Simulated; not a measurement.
## BiBr3: Bi-209 NMR of the central transition

Cell: a computed structure from the Materials Project (it need not be an observed phase).

Space group P2_1/c (No. 14); a = 7.2907, b = 10.2443, c = 8.2683 Å, β = 108.22°.

| site | Wyckoff | site symmetry | x | y | z |
| --- | --- | --- | --- | --- | --- |
| Bi | 4e | 1 | 0.9707 | 0.8159 | 0.8351 |
| Br5 | 4e | 1 | 0.6835 | 0.7508 | 0.0389 |
| Br8 | 4e | 1 | 0.2125 | 0.5920 | 0.1681 |
| Br12 | 4e | 1 | 0.7966 | 0.0593 | 0.8111 |

One atom of each set is listed.

The numbers come from a DFT calculation (r2SCAN, plane waves and PAW (field gradients read without the response of the frozen cores, which leaves them typically 4 to 6 % off), scalar-relativistic, 500 eV cutoff, Γ-centred 4×3×4 k-points, Fermi–Dirac smearing 0.02 eV).

Bi-209 has I = 9/2 and Q = -516.0 mb (Pyykkö 2018); at 21.1 T its Larmor frequency is ν₀ = 146.9 MHz (from the bare nuclear moment; shielding lowers the observed one by a per cent or two). Only the quadrupole interaction is simulated: positions count from each site's isotropic chemical shift, and shift anisotropy, dipolar and J coupling are left out.

Question: Simulate the second-order pattern (static powder, Gaussian broadening 200 kHz) of site Bi (3 Br at 2.73–2.78 Å; also 2 Br at 3.14–3.16 Å).

Answer: The calculation gives C_Q = 205 MHz and η = 0.96, so ν_Q = 8.54 MHz and the centre of gravity lies at -3538 ppm (-520 kHz).

| offset (kHz) | height |
| --- | --- |
| -2839.0 | 0 |
| -2697.7 | 3 |
| -2556.5 | 16 |
| -2415.2 | 24 |
| -2274.0 | 25 |
| -2132.7 | 26 |
| -1991.4 | 27 |
| -1850.2 | 28 |
| -1708.9 | 29 |
| -1567.7 | 30 |
| -1426.4 | 32 |
| -1285.1 | 34 |
| -1143.9 | 36 |
| -1002.6 | 38 |
| -861.3 | 41 |
| -720.1 | 44 |
| -578.8 | 49 |
| -437.6 | 55 |
| -296.3 | 64 |
| -155.0 | 82 |
| -13.8 | 100 |
| 127.5 | 89 |
| 268.7 | 63 |
| 410.0 | 38 |
| 551.3 | 28 |
| 692.5 | 26 |
| 833.8 | 24 |
| 975.0 | 23 |
| 1116.3 | 21 |
| 1257.6 | 14 |
| 1398.8 | 3 |
| 1540.1 | 0 |

The largest force is 0.3 eV/Å, so the atoms aren't at the calculated equilibrium and relaxing them would move these values. Spin–orbit coupling is left out, which by the program's warning shifts gradients at and beside Bi by some per cent, and by up to a factor of two. Newer work puts Q(²⁰⁹Bi) near −420 mb, which would lower these couplings by about a fifth.

Cost: the run behind this (16 atoms in its input) took 88 s of wall time on one thread of AMD EPYC 9R14 (Zen 4), with a peak memory of 2.3 GiB. The command was `dft run input.yaml --threads 1 --pin off --max-ram 3072MiB --backend cpu --events-out ev --progress --plain --runs-dir out`. The host was shared with other jobs. The program was a development build.
